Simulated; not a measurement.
Level of theory: DFT PBE, scalar-relativistic, plane waves, PAW, and for the lanthanide a 4f-in-core norm-conserving potential. Cutoff 690 eV, Γ-centred meshes of about 0.25 Å⁻¹ or finer for metals and 0.3 Å⁻¹ for insulators (2π included), Gaussian smearing. No spin polarisation. Cell and atoms relax within the symmetry of the start, first on a coarse mesh.

One candidate of a structure search for TmMg was a random cell (P6_3/mmc), with a guessed size:

```
Tm Mg
1.0
     3.76865    0.00000    0.00000
    -1.88432    3.26375    0.00000
     0.00000    0.00000    7.22767
Tm Mg
2 2
Direct
  0.33333 0.66667 0.75000
  0.66667 0.33333 0.25000
  0.00000 0.00000 0.00000
  0.00000 0.00000 0.50000
```

Question: What does it relax into?

Answer: It goes from P6_3/mmc at 22.2 Å³/atom to P6_3/mmc at 27.3 Å³/atom. Conventional cell: a = 3.451 Å, c = 10.600 Å. Around Tm lie 6 Mg at 3.32 Å and 6 Tm at 3.45 Å; around Mg lie 6 Tm at 3.32 Å and 6 Mg at 3.45 Å.

```
CELL_PARAMETERS angstrom
3.45094 0.00000 0.00000
-1.72547 2.98860 0.00000
0.00000 0.00000 10.59977
ATOMIC_POSITIONS crystal
Tm 0.33333 0.66667 0.75000
Tm 0.66667 0.33333 0.25000
Mg 0.00000 0.00000 0.00000
Mg 0.00000 0.00000 0.50000
```

Question: Compare it with the best structure found for TmMg at this level.

Answer: It lies 85 meV/atom above the lowest cell, into which a cell as deposited in COD also relaxes. That cell is of the caesium chloride type. Space group Pm-3m (No. 221), cubic, a = 3.737 Å. Tm has 8 Mg at 3.24 Å and 6 Tm at 3.74 Å; Mg has 8 Tm at 3.24 Å and 6 Mg at 3.74 Å. Counting all near atoms (those within 1.25 times the shortest distance at each site; a plus sign parts nearer from farther groups), the guess's end has Tm 12, Mg 12 and the lowest cell has Tm 8+6, Mg 8+6. The lowest cell has 26.1 Å³/atom and no gap on its mesh; the guess's end has none either.

The guess's end is held by its symmetry and can be a saddle point. Forms with larger cells weren't tried and may lie lower. Some structure types and database cells were kept out of the candidates from the start, so a known form may be missing.

The lanthanide is trivalent by construction, without f bands, f moments or other valences.

Run times: 5 of the runs behind this (PBE cell relaxation; inputs of 2 to 4 atoms) needed 17 to 63 s of wall time each (median 22 s), on one thread of Arm Neoverse V2. Launch command: `dft run input.yaml --threads 1 --pin off --max-ram 2816MiB --backend cpu --events-out ev --progress --plain --runs-dir out`. The hosts were shared, so the times are rough. The program was a development build.
